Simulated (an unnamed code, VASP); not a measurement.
Given: the input of a run of the unnamed code on HgSe.

The input input.yaml:

```yaml
crystal:
  lattice:
    - [0.0, 3.039, 3.039]
    - [3.039, 0.0, 3.039]
    - [3.039, 3.039, 0.0]
  atoms:
    - { symbol: Hg, position: [0.0, 0.0, 0.0] }
    - { symbol: Se, position: [0.75, 0.75, 0.75] }
kpoints:
  mp_grid: { grid: [4, 4, 4] }
scf:
  occupations: { method: fermi_dirac, width: 0.03 }
hamiltonian:
  xc: pbe
  pseudopotentials: { kind: all_electron, lapw: { basis_error: 0.002 } }
output:
  forces: true
  stress: true
  eigenvalues: true
```

Potentials or basis: all-electron LAPW, scalar-relativistic.

The run is started by

```bash
$ dft run input.yaml --threads 1 --pin off --max-ram 2560MiB --backend cpu --events-out ev --progress --plain --runs-dir out
```

Question: Set up the same calculation for VASP 6.6.1. Potentials there: VASP PAW PBE potentials, release 64 (Hg, Se).

Answer: As run (the cutoff follows the program's own potentials):

INCAR

```
  PREC = Accurate
  ENCUT = 520
  EDIFF = 1E-6
  ISMEAR = -1
  SIGMA = 0.03
  LREAL = False
  LASPH = True
  NELM = 100
  ALGO = Normal
  ISIF = 2
  LWAVE = False
  LCHARG = True
  GGA = PE
  LELF = True
  LVHAR = True
  NBANDS = 16
```

Contents of KPOINTS:

```
Automatic mesh
0
Gamma
  4 4 4
```

File POSCAR:

```
HgSe
1.0
    0.0000000000      3.0390000000      3.0390000000
    3.0390000000      0.0000000000      3.0390000000
    3.0390000000      3.0390000000      0.0000000000
Hg Se
1 1
Direct
    0.0000000000      0.0000000000      0.0000000000
    0.7500000000      0.7500000000      0.7500000000
```

Potentials or basis: VASP PAW PBE potentials, release 64 (Hg, Se).

The run is started by

```bash
$ cat potpaw_PBE.64/Hg/POTCAR potpaw_PBE.64/Se/POTCAR > POTCAR
$ mpirun -np 1 vasp_std > vasp.out
```

Both were run:

|  | VASP | unnamed code | unnamed code less VASP |
| --- | --- | --- | --- |
| gap on the k mesh at the Fermi level (eV) | none | none | - |
| pressure (GPa) | 5.4 | 5.1 | -0.30 |

A gap of «none» marks a metal or a gap that the smearing closes. The unnamed code ran all-electron here, so the differences hold the error of VASP's frozen core and of both bases.

Caveats: the k mesh is coarse (spacing up to 0.45 Å⁻¹), so the values aren't converged. The runs have no spin-orbit coupling, so splittings on Hg are missing.

How long it took:

- unnamed code: 3.1 s of wall time on 1 thread of an AMD EPYC 9R45 (Zen 5), started by `dft run input.yaml --threads 1 --pin off --max-ram 2560MiB --backend cpu --events-out ev --progress --plain --runs-dir out`.

Each time is that of a single run on a host shared with other jobs, which can slow it. A run may also have computed things that aren't shown. The unnamed code was a development build. These times show the scale of the cost.
